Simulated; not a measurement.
# HfS2 (P-3m1): relaxation of cell and atoms with PBEsol

Aim: the relaxation of cell and atoms of HfS2 with PBEsol.

Program: an electronic-structure code. These are calculated values, not measurements. Logs are shortened: lines on timing, memory, paths and dates and some standing lists are left out, and cuts for length are marked.

## Step 1: The crystal as given

It takes space group P-3m1 (No. 164, trigonal). Conventional cell: a = 3.640 Å, b = 3.640 Å, c = 6.056 Å, α = 90.00°, β = 90.00°, γ = 120.00°. Around Hf (site symmetry -3m) lie 6 S at 2.54 Å. S (site symmetry 3m) is surrounded by 3 Hf at 2.54 Å.

The cell is a database's computed one.

## Step 2: Relaxation of cell and atoms, PBEsol

Contents of input.yaml:

```yaml
crystal:
  lattice:
    - [3.63966418, 0.0, 0.0]
    - [-1.81983209, 3.1520416411, 0.0]
    - [0.0, 0.0, 6.05556247]
  atoms:
    - { symbol: Hf, position: [0.0, 0.0, 0.0] }
    - { symbol: S, position: [0.3333333333, 0.6666666667, 0.23604795] }
    - { symbol: S, position: [0.6666666667, 0.3333333333, 0.76395205] }
hamiltonian:
  xc: pbesol
  pseudopotentials: { kind: paw }
kpoints:
  mp_grid: { grid: [8, 8, 5] }
scf:
  occupations: { method: fermi_dirac, width: 0.05 }
output:
  forces: true
  stress: true
relax:
  f_tol: 0.01
  max_steps: 40
  cell: { stress_tol: 0.05 }
```

Potentials or basis: built-in PAW.

Launch:

```console
> dft run input.yaml --threads 2 --pin off --max-ram 5632MiB --backend cpu --events-out ev --progress --plain --runs-dir out
```

Output:

```text
Warning: RAYON_NUM_THREADS=2 ignored (pool sized by the plan → 2); use --threads N
Engine: dft, x86_64-unknown-linux-gnu
Pseudopotentials: kind: paw
Pseudopotential: Hf, paw, valence charge 26, recommended cutoff 420 eV (normal), Hf.paw
Pseudopotential: S, paw, valence charge 6, recommended cutoff 420 eV (normal), S.paw
Functional definition: PBEsol
  exchange = pbesol_x
  correlation = pbesol_c
Crystal: 3 atoms, lattice volume = 69.472 Å³
Basis set: ecut = 420 eV, 1317 PW (Γ), exchange–correlation on 50×50×90 points (8 copies of the dense FFT grid, shifted against one another)
Bands: 23, of which v1, the nominal top of the filled ones, is band 19 counted from 1 (18 counted from 0)
Symmetry: 12 space group operations
Space group: P-3m1 (ITA 164), of the structure as read, at distance tolerance 4.1e-5 Å
k-points: 40 of 320
Non-local potential: Hf, projectors of the file, l = 0: 3, l = 1: 2, l = 2: 2, l = 3: 3
Non-local potential: S, projectors of the file, l = 0: 2, l = 1: 2, l = 2: 2
PAW form: soft (Blöchl's): semilocal exchange-correlation on the pseudo side does not see the compensation charge
PAW frozen core: Hf, regenerated for the run's functional, and the local potential with it (the file was generated under x = pbe(κ = 0.804, μ = 0.2195149727645171), c = pbe(β = 0.06672455060314922))
PAW frozen core: S, regenerated for the run's functional, and the local potential with it (the file was generated under x = pbe(κ = 0.804, μ = 0.2195149727645171), c = pbe(β = 0.06672455060314922))
PAW one-centre angular grid: Hf, 590 points (default); XC on 64 Gauss nodes
PAW one-centre angular grid: S, 110 points (default); XC on 64 Gauss nodes
Initial density: superposition of atomic densities (neutral atoms: chi_scale 0, normalization atom), corrected by the library's trained network
Initial wavefunctions: pseudopotential atomic-orbital guess
Functional: x = pbesol(κ = 0.804, μ = 0.12345679012345678), c = pbesol(β = 0.046)
SCF iter   1: F=—  HF=-17372.568515 eV  |F-HF|=—  |Δ(HF+E_count)|=         —  Δρ=5.39e-3  dr2=4.18e-2  ethr=1.77e-3  ⟨swp⟩=5.6  Hψ=3871  notcnv=0
preconditioner: auto → Resta (q_TF=auto, 2.467 Å⁻¹)  ε∞=5.4  [insulator: Δε(μ)=1.015 eV  Ē_g=11.631 eV  σ=0.050 eV  W_gap=1.00  n_scr=22 (ndim 8)  ℏωp=24.4 eV  f_vac=0.109  D(μ)=0.00/eV (n_scr^D=0)  ε∞_Penn≈5.4]
SCF iter   2: F=—  HF=-17372.559927 eV  |F-HF|=—  |Δ(HF+E_count)|=   8.59e-3  Δρ=1.63e-3  dr2=2.13e-3  ethr=1.10e-4  ⟨swp⟩=2.0  Hψ=1543  notcnv=0
SCF iter   3: F=—  HF=-17372.559856 eV  |F-HF|=—  |Δ(HF+E_count)|=   7.09e-5  Δρ=6.80e-4  dr2=3.01e-4  ethr=5.60e-6  ⟨swp⟩=2.0  Hψ=1471  notcnv=0
SCF iter   4: F=—  HF=-17372.559903 eV  |F-HF|=—  |Δ(HF+E_count)|=   4.68e-5  Δρ=3.60e-4  dr2=1.16e-4  ethr=7.93e-7  ⟨swp⟩=2.1  Hψ=1551  notcnv=0
SCF iter   5: F=—  HF=-17372.559954 eV  |F-HF|=—  |Δ(HF+E_count)|=   5.11e-5  Δρ=8.86e-5  dr2=8.97e-6  ethr=3.05e-7  ⟨swp⟩=2.9  Hψ=1515  notcnv=0
SCF iter   6: F=—  HF=-17372.559953 eV  |F-HF|=—  |Δ(HF+E_count)|=   7.56e-7  Δρ=2.70e-5  dr2=7.32e-7  ethr=2.36e-8  ⟨swp⟩=2.0  Hψ=1680  notcnv=0
SCF iter   7: F=-17372.559954 eV  HF=-17372.559954 eV  |F-HF|=6.93e-8  |Δ(HF+E_count)|=   9.34e-7  Δρ=5.64e-6  dr2=4.10e-8  ethr=2.63e-10  ⟨swp⟩=5.0  Hψ=3759  notcnv=0
SCF 1 converged in 7 iterations: F = -17372.559954 eV  dr2 = 4.10e-8
relax step   1: F+E_penalty+E_count = -17372.55995431 eV  Δ(F+E_penalty+E_count) = +0.000e0 eV  max|allowed force component| = 1.372e-2 eV/Å  Δτ_max = 0.0000 Å  P = -1.471 GPa  Ω = 69.472 Å³  (7 SCF iters, dr2 threshold 1.00e-7 eV, accepted)
Crystal: 3 atoms, lattice volume = 65.651 Å³
Basis set: ecut = 420 eV, 1287 PW (Γ), exchange–correlation on 50×50×90 points (8 copies of the dense FFT grid, shifted against one another)
Initial density: handed on by an earlier stage of this run
Initial wavefunctions: those handed on with the density
iter 1 solved again at ethr=3.35e-4 eV; its pass at ethr=3.10e-3 eV (dr2=1.27e-1 eV) is discarded
SCF iter   1: F=—  HF=-17372.586563 eV  |F-HF|=—  |Δ(HF+E_count)|=         —  Δρ=6.78e-3  dr2=1.29e-1  ethr=3.35e-4  ⟨swp⟩=1.0  Hψ=5358  notcnv=0
preconditioner: auto → Resta (q_TF=auto, 2.491 Å⁻¹)  ε∞=5.6  [insulator: Δε(μ)=0.673 eV  Ē_g=11.718 eV  σ=0.050 eV  W_gap=1.00  n_scr=22 (ndim 8)  ℏωp=25.1 eV  f_vac=0.060  D(μ)=0.00/eV (n_scr^D=0)  ε∞_Penn≈5.6]
SCF iter   2: F=—  HF=-17372.562183 eV  |F-HF|=—  |Δ(HF+E_count)|=   2.44e-2  Δρ=2.56e-3  dr2=1.23e-2  ethr=3.35e-4  ⟨swp⟩=2.0  Hψ=1291  notcnv=0
SCF iter   3: F=—  HF=-17372.559177 eV  |F-HF|=—  |Δ(HF+E_count)|=   3.01e-3  Δρ=1.07e-3  dr2=2.03e-3  ethr=3.23e-5  ⟨swp⟩=2.0  Hψ=1474  notcnv=0
SCF iter   4: F=—  HF=-17372.558719 eV  |F-HF|=—  |Δ(HF+E_count)|=   4.57e-4  Δρ=6.35e-4  dr2=4.33e-4  ethr=5.34e-6  ⟨swp⟩=2.0  Hψ=1499  notcnv=0
SCF iter   5: F=—  HF=-17372.558653 eV  |F-HF|=—  |Δ(HF+E_count)|=   6.62e-5  Δρ=2.61e-4  dr2=5.64e-5  ethr=1.14e-6  ⟨swp⟩=2.0  Hψ=1520  notcnv=0
[... 32 lines left out ...]
relax step   4: F+E_penalty+E_count = -17372.57233396 eV  Δ(F+E_penalty+E_count) = -3.095e-4 eV  max|allowed force component| = 1.835e-3 eV/Å  Δτ_max = 0.0082 Å  P = -0.015 GPa  Ω = 66.879 Å³  energy of the carried Pulay correction = +3.539e-4 eV  (7 SCF iters, dr2 threshold 1.42e-8 eV, accepted)
Crystal: 3 atoms, lattice volume = 66.491 Å³
iter 1 solved again at ethr=1.38e-6 eV; its pass at ethr=3.10e-3 eV (dr2=5.26e-4 eV) is discarded
SCF iter   1: F=—  HF=-17372.572626 eV  |F-HF|=—  |Δ(HF+E_count)|=         —  Δρ=5.54e-4  dr2=4.73e-4  ethr=1.38e-6  ⟨swp⟩=2.0  Hψ=5164  notcnv=0
preconditioner: auto → Resta (q_TF=auto, 2.485 Å⁻¹)  ε∞=5.5  [insulator: Δε(μ)=0.957 eV  Ē_g=11.694 eV  σ=0.050 eV  W_gap=1.00  n_scr=22 (ndim 8)  ℏωp=24.9 eV  f_vac=0.069  D(μ)=0.00/eV (n_scr^D=0)  ε∞_Penn≈5.5]
SCF iter   2: F=—  HF=-17372.572534 eV  |F-HF|=—  |Δ(HF+E_count)|=   9.20e-5  Δρ=2.79e-4  dr2=8.57e-5  ethr=1.25e-6  ⟨swp⟩=2.0  Hψ=1127  notcnv=0
SCF iter   3: F=—  HF=-17372.572527 eV  |F-HF|=—  |Δ(HF+E_count)|=   6.63e-6  Δρ=7.84e-5  dr2=9.98e-6  ethr=2.26e-7  ⟨swp⟩=2.1  Hψ=1422  notcnv=0
SCF iter   4: F=—  HF=-17372.572527 eV  |F-HF|=—  |Δ(HF+E_count)|=   5.07e-7  Δρ=4.54e-5  dr2=1.85e-6  ethr=2.63e-8  ⟨swp⟩=2.0  Hψ=1673  notcnv=0
SCF iter   5: F=—  HF=-17372.572527 eV  |F-HF|=—  |Δ(HF+E_count)|=   1.31e-7  Δρ=2.09e-5  dr2=3.70e-7  ethr=4.87e-9  ⟨swp⟩=2.1  Hψ=1550  notcnv=0
SCF iter   6: F=-17372.572527 eV  HF=-17372.572527 eV  |F-HF|=1.99e-8  |Δ(HF+E_count)|=   3.55e-7  Δρ=5.24e-6  dr2=2.19e-8  ethr=8.92e-11  ⟨swp⟩=3.0  Hψ=3970  notcnv=0
SCF 5 converged in 6 iterations: F = -17372.572527 eV  dr2 = 2.19e-8
relax step   5: F+E_penalty+E_count = -17372.57252710 eV  Δ(F+E_penalty+E_count) = -1.931e-4 eV  max|allowed force component| = 5.355e-3 eV/Å  Δτ_max = 0.0085 Å  P = +0.004 GPa  Ω = 66.491 Å³  energy of the carried Pulay correction = +4.080e-4 eV  (6 SCF iters, dr2 threshold 3.39e-8 eV, accepted)
Basis set: ecut = 420 eV, 1291 PW (Γ), exchange–correlation on 50×50×80 points (8 copies of the dense FFT grid, shifted against one another)
Initial wavefunctions: pseudopotential atomic-orbital guess (no wavefunctions were taken with the density)
iter 1 solved again at ethr=2.91e-7 eV; its pass at ethr=3.10e-3 eV (dr2=1.11e-4 eV) is discarded
SCF iter   1: F=—  HF=-17372.572133 eV  |F-HF|=—  |Δ(HF+E_count)|=         —  Δρ=3.62e-5  dr2=1.15e-7  ethr=2.91e-7  ⟨swp⟩=3.0  Hψ=6339  notcnv=0
preconditioner: auto → Resta (q_TF=auto, 2.485 Å⁻¹)  ε∞=5.6  [insulator: Δε(μ)=0.958 eV  Ē_g=11.692 eV  σ=0.050 eV  W_gap=1.00  n_scr=22 (ndim 8)  ℏωp=24.9 eV  f_vac=0.071  D(μ)=0.00/eV (n_scr^D=0)  ε∞_Penn≈5.6]
SCF iter   2: F=—  HF=-17372.572138 eV  |F-HF|=—  |Δ(HF+E_count)|=   5.15e-6  Δρ=2.68e-5  dr2=2.78e-7  ethr=3.02e-10  ⟨swp⟩=3.2  Hψ=2303  notcnv=0
SCF iter   3: F=—  HF=-17372.572138 eV  |F-HF|=—  |Δ(HF+E_count)|=   6.16e-8  Δρ=1.39e-5  dr2=4.25e-8  ethr=3.02e-10  ⟨swp⟩=2.0  Hψ=1656  notcnv=0
SCF iter   4: F=—  HF=-17372.572138 eV  |F-HF|=—  |Δ(HF+E_count)|=   1.62e-8  Δρ=3.01e-6  dr2=2.78e-9  ethr=1.12e-10  ⟨swp⟩=3.0  Hψ=1832  notcnv=0
SCF iter   5: F=—  HF=-17372.572138 eV  |F-HF|=—  |Δ(HF+E_count)|=   2.51e-9  Δρ=6.49e-7  dr2=4.28e-10  ethr=7.33e-12  ⟨swp⟩=2.0  Hψ=1651  notcnv=0
SCF iter   6: F=—  HF=-17372.572138 eV  |F-HF|=—  |Δ(HF+E_count)|=  6.08e-10  Δρ=1.64e-7  dr2=3.31e-11  ethr=1.13e-12  ⟨swp⟩=2.0  Hψ=1680  notcnv=0
SCF iter   7: F=-17372.572138 eV  HF=-17372.572138 eV  |F-HF|=1.09e-11  |Δ(HF+E_count)|=  5.09e-11  Δρ=5.52e-8  dr2=3.51e-12  ethr=1.00e-12  ⟨swp⟩=5.8  Hψ=4077  notcnv=0
SCF 6 converged in 7 iterations: F = -17372.572138 eV  dr2 = 3.51e-12
relax step   6: F+E_penalty+E_count = -17372.57213833 eV  Δ(F+E_penalty+E_count) = +3.888e-4 eV  max|allowed force component| = 5.105e-3 eV/Å  Δτ_max = 0.0000 Å  P = +0.003 GPa  Ω = 66.491 Å³  stress off target by 4.50e-2 GPa  SCF on the basis re-selected at this cell (its energy is not comparable with the rows above)  (7 SCF iters)
basis re-selected at this cell: Δ(F+E_penalty+E_count) = +3.888e-4 eV, ΔP = -0.001 GPa vs the last step (what re-selecting the basis moved, of the pressure what is left beyond the Pulay correction that the steps carried, after the strain that the cell walked since its last selection, with what the two solves' SCF thresholds leave and, on support functions, any second-order correction that the steps lacked; it is no measure of the basis error at this ecutwfc). The dense FFT grid was sized anew with the basis: this SCF ran on 25×25×40 points, the steps before it on 25×25×45, so part of this shift can come from that change (see relax.cell in the input reference). This SCF's stress stands 4.50e-2 GPa from its target on what of the cell is left free (relax.cell.stress_tol is 5.00e-2 GPa) and its largest allowed force component is 5.10e-3 eV/Å (relax.f_tol is 1.00e-2 eV/Å): within both
SCF converged after 7 iterations
Free energy (F): -17372.572138 eV
Harris-Foulkes:  -17372.572138 eV  (|F-HF|=1.09e-11)
Internal energy: -17372.572134 eV  (E = F + TS)
E sigma→0 (E₀):  -17372.572136 eV
Entropy (-TS):   -0.000004 eV (-0.001 meV/atom)
Fermi energy:    9.510596 eV
--- Per-component energies (eV) ---
  E_band       = -207.324185
  E_kinetic    = 634.997616
  E_local      = -8281.811596  (includes V_loc(G=0)·N_el)
  E_nonlocal   = -1180.779596
  E_hartree    = 3824.593929
  E_xc         = -489.749376
  E_vxc        = -440.425467  (∫ρ·V_xc dr)
  E_paw        = -7974.931451  (= ΣΔE_a)
  E_vpaw       = 1411.507024  (= ΣTr[D̂ρ^β])
  E_aug_tail   = 0.000002  (compensation charges beyond the density's cutoff)
  E_ewald      = -3906.266653
  E_core_change = 1.374990  (= ΣΔE_core)
  E_smearing   = -0.000004  (= −TS)
  E_closure    = -0.000000  (closes the sum)
  Σ components = -17372.572138   (vs F -17372.572138, Δ=0.00e0)
--- Forces (eV/Å), atoms counted from 1 ---
  atom   1  Hf     0.00000000     0.00000000     0.00000000
  atom   2  S      0.00000000    -0.00000000    -0.00510469
  atom   3  S      0.00000000     0.00000000     0.00510469
  max |Σ_I F_I| component: 1.05e-30 eV/Å
--- Stress (GPa, compression-positive) ---
        0.026338       0.000000      -0.000000
       -0.000000       0.026338       0.000000
       -0.000000       0.000000      -0.045001
  P = ⅓ Tr σ = 0.0026 GPa (0.026 kbar)
--- Relaxed structure (5 steps of the walk, 4 accepted, 1 SCFs on fresh bases) ---
  F+E_penalty+E_count = -17372.57213833 eV   max|allowed force component| = 5.105e-3 eV/Å   (the final SCF, on the basis selected at the relaxed cell)
  cell:  # Å, volume = 66.4910 Å³
    - [3.592639913648697, 5.456521389814296e-33, -8.245085512590962e-18]
    - [-1.7963199568243484, 3.111317431869703, 4.122542756295486e-18]
    - [-1.371792229253927e-17, -6.430529217873019e-33, 5.9484599237218205]
  atoms:
    - { symbol: Hf, position: [-1.404189389777657e-34, -2.036701037688611e-34, 1.8546030753437107e-68] }
    - { symbol: S, position: [0.33333333333333326, 0.6666666666666665, 0.2436951102214969] }
    - { symbol: S, position: [0.6666666666666665, 0.33333333333333326, 0.7563048897785032] }
```

It took 22 s on 2 threads of Intel Xeon at 2.50GHz (Skylake/Cascade Lake), shared host; peak memory 0.42 GiB.

What came out:

- Free energy: -17372.5721 eV
- Relaxed volume: 22.16 Å³/atom
- Relaxed cell: a = 3.593 Å, b = 3.593 Å, c = 5.948 Å, α = 90.00°, β = 90.00°, γ = 120.00°
- Space group after relaxing (to 0.05 Å): P-3m1 (No. 164)
- Energy gained by relaxing: 4.1 meV/atom
- Ionic steps: 5
- Pressure after relaxing: 0.0 GPa
- Largest force after relaxing: 0.005 eV/Å
- Band gap on the k mesh: 0.96 eV

Forces on the atoms (eV/Å):
```
Hf   0.000  0.000  0.000
S    0.000  0.000 -0.005
S    0.000  0.000  0.005
```

Step by step:
```csv
step,energy change (eV),largest force (eV/Å),volume (Å³)
1,0.0000,0.0137,69.47
2,-0.0121,0.0135,67.24
3,-0.0124,0.0018,66.88
4,-0.0126,0.0054,66.49
5,-0.0122,0.0051,66.49
```

Final structure:
```xyz
3
Lattice="3.5926 0.0000 0.0000 -1.7963 3.1113 0.0000 0.0000 0.0000 5.9485" Properties=species:S:1:pos:R:3 pbc="T T T"
Hf    0.0000    0.0000    0.0000
S     0.0000    2.0742    1.4496
S     1.7963    1.0371    4.4988
```

Caveat: odd divisions of the mesh miss points on the zone boundary, where band edges often lie, so the gap on the mesh can be too wide; the plane-wave basis is chosen anew once the cell has moved, so the energies of steps on either side of that aren't comparable; spin-orbit coupling is left out, which moves the levels of the heavy elements; this functional lacks dispersion, which binds the layers, so the pressure and a relaxed spacing across them are unreliable; the PAW data sets come from PBE, with cores solved anew for the run's functional, which leaves a small shift of forces and pressure. A k mesh can miss the band edges.
